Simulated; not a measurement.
**One structure, 3 elements: MgS, MgSe, MgTe**

Plane-wave DFT with scalar-relativistic PAW potentials, cutoff 420 eV, Γ-centred meshes chosen by cell and gap, Gaussian smearing with energies taken to zero width. Every cell was relaxed (cell and atoms) in a run of its own, within the symmetry of its start. Functional: PBEsol.

All members share space group P6_3/mmc and the same sites; only the element on one set of sites changes (S, Se, Te). Members needn't be the stable form of their composition. Energies over the elements, where given, are against the elements' standard states in the same functional (H₂, N₂, O₂ and halogens uncorrected, Hg as a solid). The first member:

Space group P6_3/mmc (No. 194). a = 3.630 Å, b = 3.630 Å, c = 6.129 Å, α = 90.00°, β = 90.00°, γ = 120.00°
| atom | site | symmetry | x | y | z |
| --- | --- | --- | --- | --- | --- |
| Mg | 2a | -3m. | 0.0000 | 0.0000 | 0.5000 |
| S | 2c | -6m2 | 0.3333 | 0.6667 | 0.2500 |

```csv
compound,V (Å³/atom),a (Å),c (Å),gap on mesh (eV),energy over elements (eV/atom)
MgS,17.49,3.630,6.129,3.34,-1.459
MgTe,25.79,4.183,6.808,0.83,-0.843
```

Q: Predict the member with Se.

A: V (Å³/atom) 20.31, a (Å) 3.830, c (Å) 6.396, gap on mesh (eV) 2.35, energy over elements (eV/atom) -1.255. Interpolating linearly in period between S and Te would give 21.64 Å³/atom (6.5 % too large) and a gap of 2.08 eV, with -1.151 eV/atom over the elements. Over the whole series the volume grows at each step down the group; the gap narrows; binding against the elements weakens. The p levels of the anion rise down the group and lift the valence band, the usual cause of such narrowing. Less electronegative, larger anions gain less from charge transfer and lattice energy, in line with the weaker binding.

Spin-orbit coupling is left out, which matters for the bands of heavy elements.

Timing: 7 timed runs behind this (inputs of 2 to 32 atoms) took 0.89 to 27 s of wall time each (median 6.6 s), on 1 to 8 threads of Arm Neoverse N1 or Arm Neoverse V1 (where recorded). Launch command of the longest: `dft run input.yaml --threads 1 --pin off --max-ram 2560MiB --backend cpu --events-out ev --progress --plain --runs-dir out`. Some hosts were shared, and the program was a development build.
